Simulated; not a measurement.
## Cu3Sn: do energies and stresses tell the same story?

Computed with DFT PBEsol, scalar-relativistic, plane waves, PAW.

Cutoff 420 eV; k points 12×12×12 on the computed 4-atom cell (Γ-centred); Gaussian smearing, width 0.10 eV; no spin polarisation.

Relaxed cell: Fm-3m, a = 6.052 Å, b = 6.052 Å, c = 6.052 Å, α = 90.00°, β = 90.00°, γ = 90.00°, 4 atoms in the primitive cell. Whether it is the stable form of this composition wasn't checked.

Energies at zero smearing and pressures from the stress tensor, at volumes with shape and atoms relaxed:
| V (Å³/atom) | E − E(first) (meV/atom) | P (GPa) |
| --- | --- | --- |
| 13.023 | 0.00 | 9.47 |
| 13.439 | -17.54 | 4.30 |
| 13.855 | -22.84 | 0.01 |
| 14.270 | -18.00 | -3.55 |
| 14.686 | -4.78 | -6.49 |

Q: Check P = −dE/dV between neighbouring volumes, and get the bulk modulus from the pressures alone.

A: With 1 eV/Å³ = 160.2 GPa:
| middle V (Å³/atom) | −ΔE/ΔV (GPa) | mean P (GPa) |
| --- | --- | --- |
| 13.231 | 6.760 | 6.883 |
| 13.647 | 2.043 | 2.154 |
| 14.062 | -1.865 | -1.772 |
| 14.478 | -5.095 | -5.022 |

The two differ by 0.12 GPa at most. The mean of two end pressures misses the average over a step by about ΔV² P″/12, up to 0.08 GPa here; with that taken off 0.04 GPa remains. The stress is the derivative of the free energy, not of the energy at zero smearing, and with free energies 0.00 GPa remains. Around V = 13.855 Å³/atom, the two neighbours give B = −V ΔP/ΔV = 13.855 × 7.85 / 0.831 = 130.9 GPa, against B0 = 130.0 GPa from the Birch–Murnaghan fit of the energies.

Wall times with 4 atoms in the input, where recorded: PBEsol single point (5 runs), 7.3 to 63 s each on one thread of Arm Neoverse V2; PBEsol cell relaxation, 50 s on one thread of Intel Xeon Platinum 8488C (Sapphire Rapids). Launch command of the longest: `dft run input.yaml --threads 1 --pin off --max-ram 2560MiB --backend cpu --events-out ev --progress --plain --runs-dir out`. This isn't a like-for-like benchmark. The hosts were shared, so the times are rough. The program was a development build.
